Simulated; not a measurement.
WSe$_{2}$: a vibration from a frozen displacement

Method: DFT PBE+D3(BJ), scalar-relativistic, plane waves, PAW. Cutoff 420 eV, Γ-centred 12×12×2 k-points, Gaussian smearing of 0.05 eV. Spin–orbit coupling is left out, which matters for the heavy elements here. No spin polarisation. Energies are free energies at this smearing, counted from the undisturbed cell; pressure is positive in compression.

The undisturbed cell (relaxed at this level):

```yaml
crystal:
  lattice:
    - [3.27903, 0.00000, 0.00000]
    - [-1.63951, 2.83972, 0.00000]
    - [0.00000, 0.00000, 12.78861]
  atoms:
    - { symbol: W, position: [0.33333, 0.66667, 0.25000] }
    - { symbol: W, position: [0.66667, 0.33333, 0.75000] }
    - { symbol: Se, position: [0.33333, 0.66667, 0.61829] }
    - { symbol: Se, position: [0.66667, 0.33333, 0.11829] }
    - { symbol: Se, position: [0.33333, 0.66667, 0.88171] }
    - { symbol: Se, position: [0.66667, 0.33333, 0.38171] }
```

Atom 3 (Se) is moved by x along the Cartesian unit vector (-0.647, -0.374, 0.665); the cell and all other atoms stay fixed. The cell's volume is 119.08 Å³; the moved atoms weigh 78.971 u together and the others 604.593 u.

```csv
x (Å),ΔE (meV/cell),total force on the moved atoms along the move (eV/Å),pressure (GPa)
-0.1000,54.90,1.0403,-1.2842
-0.0600,20.63,0.6650,-0.8120
-0.0200,2.41,0.2369,-0.2898
0.0000,0.00,0.0011,-0.0082
0.0400,10.13,-0.5190,0.5997
0.0800,42.47,-1.1106,1.2730
0.1000,67.91,-1.4361,1.6365
```

Q: What frequency belongs to this motion?

A: The force constant is k = −dF/dx = 12.195 eV/Å², from the parabola through x = -0.0200, 0 and 0.0400. In every cell the moved atoms swing against the rest, so the mass is μ = m₁m₂/(m₁ + m₂) = 69.848 u, and ν̃ = 521.5 cm⁻¹ × √(|k|/μ) = 218 cm⁻¹. Steps this long are already anharmonic: the energies of the same points give k = 12.455 eV/Å², so the harmonic k is uncertain by that gap or more. The pattern needn't be a normal mode: ν̃² is then a weighted mean of the squared nonzero frequencies at the zone centre of this cell, taken without macroscopic field, so it lies between the lowest and the highest of them.

Q: How far does the harmonic law reach?

A: At x = -0.100 Å, kx²/2 = 60.98 meV against the computed 54.90 meV (-10.0 %): the well softens in this direction at large amplitude.

Cost: 6 of the runs behind this (PBE+D3(BJ) single point; inputs of 6 atoms) took 11 to 71 s of wall time each (median 52 s), on 1 to 2 threads of Arm Neoverse V1 or Intel Xeon at 2.7 GHz. Launch command of the longest: `dft run input.yaml --threads 1 --pin off --max-ram 2560MiB --backend cpu --events-out ev --progress --plain --runs-dir out`. The hosts were shared with other jobs. The program was a development build.
